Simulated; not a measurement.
Runs of the program on TiZn3. It takes space group Pm-3m (No. 221, cubic). The conventional cell has a = 3.881 Å, b = 3.881 Å, c = 3.881 Å, α = 90.00°, β = 90.00°, γ = 90.00°. Zn (site symmetry 4/mmm) has 8 Zn at 2.74 Å and 4 Ti at 2.74 Å as nearest neighbours. Ti (site symmetry m-3m) is surrounded by 12 Zn at 2.74 Å. The cell comes from a database or a generator and needn't be the stable form of this composition.

```csv
level,cutoff (eV),gap on the mesh (eV),pressure (GPa),relaxed volume (Å³/atom)
r2SCAN,500,none,0.0,14.58
BLYP,420,none,0.0,(a)
PBE,420,none,0.0,15.08
revPBE,420,none,0.0,15.46
LDA,420,none,0.0,(b)
RPBE,420,none,0.0,15.61
PBEsol,420,none,0.0,14.32
```

Alike in all rows: task relaxation of cell and atoms; potentials or basis built-in PAW; no spin polarisation; cell relaxed; k mesh 7 × 7 × 7; smearing fermi-dirac 0.05 eV.

Task: Fill in the values left out.

Result: (a) 15.91; (b) 13.78.

Caveats: the plane-wave basis is chosen anew once the cell has moved, so the energies of steps on either side of that aren't comparable; the PAW data sets come from PBE, with cores solved anew for the run's functional, which leaves a small shift of forces and pressure (some runs).

A gap of «none» marks a metal or a gap under the smearing width.

Wall-clock times with 4 atoms in the input: PBEsol cell relaxation, 3.2 s; PBE cell relaxation, 4.3 s; RPBE cell relaxation, 4.5 s; revPBE cell relaxation, 4.8 s; LDA cell relaxation, 6.6 s; BLYP cell relaxation, 8.4 s; r2SCAN cell relaxation, 8.8 s. They ran on 2 threads of Arm Neoverse V2. This isn't a like-for-like benchmark. The hosts were shared with other jobs. The program was a development build.
